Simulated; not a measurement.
## What DFT gives for CuAgO$_{2}$

```yaml
crystal:
  lattice:
    - [6.01484, 2.78071, 0.00000]
    - [3.00742, -1.39036, 0.00000]
    - [1.79539, 0.00000, -5.52992]
  atoms:
    - { symbol: O, position: [0.07285, 0.14570, 0.30100] }
    - { symbol: O, position: [0.57285, 0.14570, 0.30100] }
    - { symbol: O, position: [0.42715, 0.85430, 0.69900] }
    - { symbol: O, position: [0.92715, 0.85430, 0.69900] }
    - { symbol: Ag, position: [0.00000, 0.00000, 0.00000] }
    - { symbol: Ag, position: [0.50000, 0.00000, 0.00000] }
    - { symbol: Cu, position: [0.25000, 0.50000, 0.50000] }
    - { symbol: Cu, position: [0.75000, 0.50000, 0.50000] }
```

The numbers come from plane-wave PAW DFT: PBE, with U_eff = 1.94 eV on Cu d (all-electron-ortho-atomic projectors), collinear spin, 420 eV, 4×7×3 Γ-centred k points, cold occupations (width 0.0122 eV). Nothing was relaxed.

The state carries no moments; the state need not be the lowest.

(1) Describe some of the short contacts.

(2) Give the Bader charges.

(3) Which atom feels the largest force, and which way?

(4) What does the stress say?

(5) Metal or insulator?

Origin: a database entry at a rescaled volume. Caveats: the k mesh is coarse if the cell is a metal.

Answers

(1) O–Cu at 1.85 Å: least valence density 0.85 e/Å³ and ELF 0.27 there. Ag–O at 2.19 Å: least valence density 0.51 e/Å³ and ELF 0.16 there. These are pseudo-fields; inside the PAW spheres they differ from the all-electron ones.

(2) Bader charges in e: Cu +1.17, Ag +0.66, O -0.92. In the mean Cu gives up most and O takes most.

(3) The largest is on O1 (and as large on other atoms): 0.69 eV/Å, components (0.11, -0.02, 0.68). It makes 128° with the line to a nearest neighbour, Cu8 at 1.85 Å.

(4) The pressure is 8.7 GPa (compression positive), so with the atoms held at these fractions the cell would first expand. The principal stresses 4.1, 10.2, 11.8 GPa differ, so its shape would change too.

(5) It is a metal on this mesh, though the bands barely overlap, with about 0.94 states/eV a cell as the mean within 0.25 eV of the Fermi level, mostly O p (48 %), Ag d (23 %) and Cu d (22 %).

Timing: the run behind this (8 atoms in its input) needed 1.9 min (wall time) on one thread (processor not recorded). The program was a development build.
